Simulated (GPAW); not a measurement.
Wanted: an ASE script for a GPAW 26.7.0 run.

```
Task                : Born charges
Functional          : BP86
Potentials or basis : PAW data sets generated in the run's folder for this functional
Cutoff              : 680 eV
Basis               : pw
k mesh              : 3 × 3 × 3
Occupations         : fermi-dirac, width 0.01 eV
Spin                : no spin polarisation
Maxiter             : 150
Convergence         : density=1e-06 eigenstates=1e-09
Displacement        : 0.01
Relaxed first       : cell
Ecut relax          : 800
```

The structure of SiO2 lies in SiO2.xyz:

```xyz
9
Lattice="4.9165578074 0.0000000000 0.0000000000 -2.4582789037 4.2578639604 0.0000000000 0.0000000000 0.0000000000 5.4316252501" Properties=species:S:1:pos:R:3 pbc="T T T"
Si     2.3048735978      0.0000000000      3.6210835002
Si     1.3058421048      2.2617848722      0.0000000000
Si    -1.1524367989      1.9960790882      1.8105417499
O      3.2408504090      0.6154246739      2.4560744782
O      2.7631592012      2.4989464471      0.6455327284
O      1.3708271009      1.1434928394      4.2666162281
O      0.3048802975      1.7589175133      1.1650090220
O      0.7825715053      3.6424392865      4.7860925217
O     -1.0874518028      3.1143711210      2.9755507719
```

The cell comes from a database or a generator and needn't be the stable form of this composition.

The input as run:

run.py

```python
import json
import numpy as np
from ase import Atoms
from ase.constraints import FixSymmetry
from ase.filters import FrechetCellFilter
from ase.io import read, write
from ase.optimize import BFGS
from contextlib import redirect_stdout
from io import StringIO
from phonopy import Phonopy
from phonopy.structure.atoms import PhonopyAtoms
from gpaw import GPAW, PW, setup_paths
from gpaw.berryphase import polarization_phase

setup_paths.insert(0, '.')

atoms = read('SiO2.xyz')

calc = GPAW(mode=PW(800),
            xc='GGA_X_B88+GGA_C_P86',
            kpts={'size': (3, 3, 3), 'gamma': True},
            occupations={'name': 'fermi-dirac', 'width': 0.01},
            nbands=43,
            convergence={'density': 1e-06, 'eigenstates': 1e-09},
            maxiter=150,
            txt='gpaw.txt')
atoms.calc = calc
atoms.set_constraint(FixSymmetry(atoms))
BFGS(FrechetCellFilter(atoms), trajectory='relax.traj', logfile='-').run(fmax=0.005, steps=40)
atoms.set_constraint()
energy = atoms.get_potential_energy()
forces = atoms.get_forces()
stress = atoms.get_stress()
calc.write('gs.gpw')
write('result.traj', atoms)
print('Cell:', atoms.cell.cellpar().round(4))
print(atoms.get_scaled_positions().round(5))

n = len(atoms)
unit = PhonopyAtoms(symbols=atoms.get_chemical_symbols(), cell=atoms.cell[:], scaled_positions=atoms.get_scaled_positions())
ph = Phonopy(unit, supercell_matrix=np.eye(3, dtype=int), primitive_matrix=np.eye(3), symprec=1e-4)
ph.generate_displacements(distance=0.01, is_plusminus=True)
forces, phases = [], []
for i, move in enumerate(ph.dataset['first_atoms']):
    b = atoms.copy()
    b.positions[move['number']] += move['displacement']
    c = GPAW(mode=PW(680),
             xc='GGA_X_B88+GGA_C_P86',
             kpts={'size': (3, 3, 3), 'gamma': True},
             occupations={'name': 'fermi-dirac', 'width': 0.01},
             nbands=43,
             convergence={'density': 1e-06, 'eigenstates': 1e-09},
             maxiter=150,
             symmetry='off',
             txt=f'disp-{i:02d}.txt')
    b.calc = c
    f = b.get_forces()
    forces.append(f - f.mean(axis=0))
    with redirect_stdout(StringIO()):
        phases.append(polarization_phase(calc=c)['phase_c'])
    print(move['number'], np.round(move['displacement'], 4), 'phases', phases[-1].round(5), flush=True)

# each pair of opposite moves, with its images under the space group
ops, cell, spos = ph.symmetry.symmetry_operations, atoms.cell[:].T, atoms.get_scaled_positions()
moves, dipoles = [[] for a in atoms], [[] for a in atoms]
for move, up, down in zip(ph.dataset['first_atoms'][::2], phases[::2], phases[1::2]):
    dphi = (up - down + np.pi) % (2 * np.pi) - np.pi
    dp = dphi @ atoms.cell[:] / (2 * np.pi)  # e A
    for w, t in zip(ops['rotations'], ops['translations']):
        x = w @ spos[move['number']] + t - spos
        b = np.linalg.norm(x - x.round(), axis=1).argmin()
        R = cell @ w @ np.linalg.inv(cell)
        moves[b].append(R @ move['displacement'] * 2)
        dipoles[b].append(R @ dp)
Z = np.array([np.linalg.lstsq(np.array(u), np.array(p), rcond=None)[0].T for u, p in zip(moves, dipoles)])  # Z[a, i, j] = dp_i / du_j
ph.forces = forces
ph.produce_force_constants()
ph.symmetrize_force_constants()
H = ph.force_constants.transpose(0, 2, 1, 3).reshape((3 * n, 3 * n))
rule = Z.sum(axis=0)
print('Sum of the charges:')
print(rule.round(4))
Z -= rule / n
for a in atoms:
    print(a.symbol)
    print(Z[a.index].round(3))
w = np.repeat(atoms.get_masses()**-0.5, 3)
omega2, modes = np.linalg.eigh(H * w * w[:, None])
nu = np.sign(omega2) * abs(omega2)**0.5 * 521.4709  # cm^-1
dipoles = np.einsum('aij,ajm->mi', Z, (modes * w[:, None]).reshape((n, 3, -1)))  # e / amu^0.5
optical = np.argsort(abs(omega2))[3:]
eps_ion = sum(np.outer(dipoles[m], dipoles[m]) / omega2[m] for m in optical) * 4 * np.pi * 14.399645 / atoms.get_volume()
for m in range(3 * n):
    print(f'{nu[m]:9.2f} cm^-1  IR {(dipoles[m]**2).sum():8.4f} e^2/amu')
print('Lattice part of the dielectric tensor:')
print(eps_ion.round(3))
json.dump({'Z': Z.tolist(), 'rule': rule.tolist(), 'nu': nu.tolist(), 'ir': (dipoles**2).sum(1).tolist(), 'eps_ion': eps_ion.tolist()},
          open('born.json', 'w'))
```

Potentials or basis: PAW data sets generated in the run's folder for this functional, pw.

Run with:

```sh
$ gpaw-setup -f GGA_X_B88+GGA_C_P86 O Si
$ OMP_NUM_THREADS=1 python run.py
```

Results of the run:

The relaxed volume is 13.41 Å³/atom and the relaxed cell is a = 5.024 Å, b = 5.024 Å, c = 5.521 Å, α = 90.00°, β = 90.00°, γ = 120.00°. The space group after relaxing (to 0.05 Å) is P3_221 (No. 154). The pressure after relaxing is 0.0 GPa, the band gap on the k mesh is 5.59 eV, indirect (least direct gap 5.90 eV) and the born charges (mean of the diagonal) is Si +3.42; O -1.71 e. The highest phonon frequency at Γ, LO-TO splitting left out is 1131 cm⁻¹.

Caveat: the k mesh is coarse (spacing up to 0.49 Å⁻¹), so the values aren't converged; the cutoff is short for stress and forces, so pressures can be off by a GPa or more; the LO-TO splitting is left out; an odd mesh through Γ misses points on the zone boundary, where band edges often lie.

Wall time 37 min on 1 thread of Arm Neoverse V1, with other jobs on the host, peak memory 1.2 GiB.
